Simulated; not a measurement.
## Ag: field gradients at two levels of theory

Cell: a structure deposited in the COD, whose atoms a relaxation with PBE at fixed cell left in place.

```cif
data_structure
_symmetry_space_group_name_H-M 'P 1'
_symmetry_Int_Tables_number 1
_cell_length_a 2.9300
_cell_length_b 2.9300
_cell_length_c 4.7900
_cell_angle_alpha 90.000
_cell_angle_beta 90.000
_cell_angle_gamma 120.000
_cell_volume 35.61
loop_
_atom_site_label
_atom_site_type_symbol
_atom_site_fract_x
_atom_site_fract_y
_atom_site_fract_z
_atom_site_occupancy
Ag1 Ag 0.33333 0.66667 0.25000 1
Ag2 Ag 0.66667 0.33333 0.75000 1
```

Atoms are numbered from 1 in the order listed; like atoms form one site, named after its first atom.

First run. Level of theory: DFT, PBE, plane waves and PAW, scalar-relativistic, 420 eV cutoff, Γ-centred 18×18×10 k-points, Fermi–Dirac smearing 0.05 eV.

```csv
site,atom,V_zz (10²¹ V/m²),η
Ag,1,0.094,0.00
```

Second run. The same atoms and settings, except that the functional is LDA.

Q: Given the first result, estimate the second.

A: 

```tsv
site	atom	V_zz	η	change of V_zz
Ag	1	0.10	0.00	+0.01
```

No V_zz moves by more than 0.01.

With no gap above 0.1 eV, as in a metal, the gradients can converge slowly in k. Without spin–orbit coupling (the program notes it for Ag) the gradients can shift by some per cent, and by up to a factor of two, as the program warns.
For the second run: At this cell the LDA pressure is -11 GPa, so with LDA the cell would shrink if it were relaxed.

Run times: of two timed runs behind this (inputs of 2 atoms), the shorter needed 10 s of wall time and the longer 11 s, on one thread of Intel Xeon 6975P-C (Granite Rapids). Launch command: `dft run input.yaml --threads 1 --pin off --max-ram 3072MiB --backend cpu --events-out ev --progress --plain --runs-dir out`. The hosts were shared, so the times are rough. The program was a development build.
